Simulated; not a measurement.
**NaMgF3: band structure with PBE0**

NaMgF3:

```
Mg Na F
1.0
     3.95084    0.00000    0.00000
     0.00000    3.95084    0.00000
     0.00000    0.00000    3.95084
Mg Na F
1 1 3
Cartesian
  1.9754 1.9754 1.9754
  0.0000 0.0000 0.0000
  0.0000 1.9754 1.9754
  1.9754 0.0000 1.9754
  1.9754 1.9754 0.0000
```

The cell comes from a database or a generator and needn't be the stable form of this composition.

| Quantity | Value |
| --- | --- |
| Program | unnamed code |
| Task | band structure |
| Functional | PBE0 |
| Potentials or basis | built-in PAW |
| Cutoff | 420 eV (not typed: the program's choice for these potentials) |
| k mesh | 6 × 6 × 6 |
| Occupations | fermi-dirac, width 0.05 eV |
| Spin | no spin polarisation |
| Path | [["G", "X", "M", "G", "R", "X"], ["M", "R"]] |
| Points for each segment of the path | 4 |

The pressure is -2.4 GPa and the band gap on the k mesh is 8.87 eV, indirect (least direct gap 9.30 eV). The band gap along the path is 8.87 eV, indirect (least direct gap 9.30 eV).

Levels at the corners of the path, in eV from the valence-band top:
```
point  band 17  band 18  band 19  band 20  band 21  band 22  band 23  band 24
    Γ    -0.68    -0.43    -0.43    -0.43     8.87    16.47    16.47    16.56
    X    -1.07    -0.87    -0.52    -0.52    11.87    12.34    17.98    17.98
    M    -1.16    -1.06    -1.06    -0.01    13.52    14.16    14.16    16.30
    Γ    -0.68    -0.43    -0.43    -0.43     8.87    16.47    16.47    16.56
    R    -1.15     0.00     0.00     0.00    13.29    15.98    15.98    15.98
    X    -1.07    -0.87    -0.52    -0.52    11.87    12.34    17.98    17.98
    M    -1.16    -1.06    -1.06    -0.01    13.52    14.16    14.16    16.30
    R    -1.15     0.00     0.00     0.00    13.29    15.98    15.98    15.98
```

Run time: 53 s on 1 × NVIDIA H100 80GB HBM3 with 2 threads of AMD EPYC 7R13 Processor (Zen 3) (shared host), peak memory 3 GiB.

Caveat: the PAW data sets come from PBE, with cores solved anew for the run's functional, which leaves a small shift of forces and pressure; the thresholds are loose for stress.
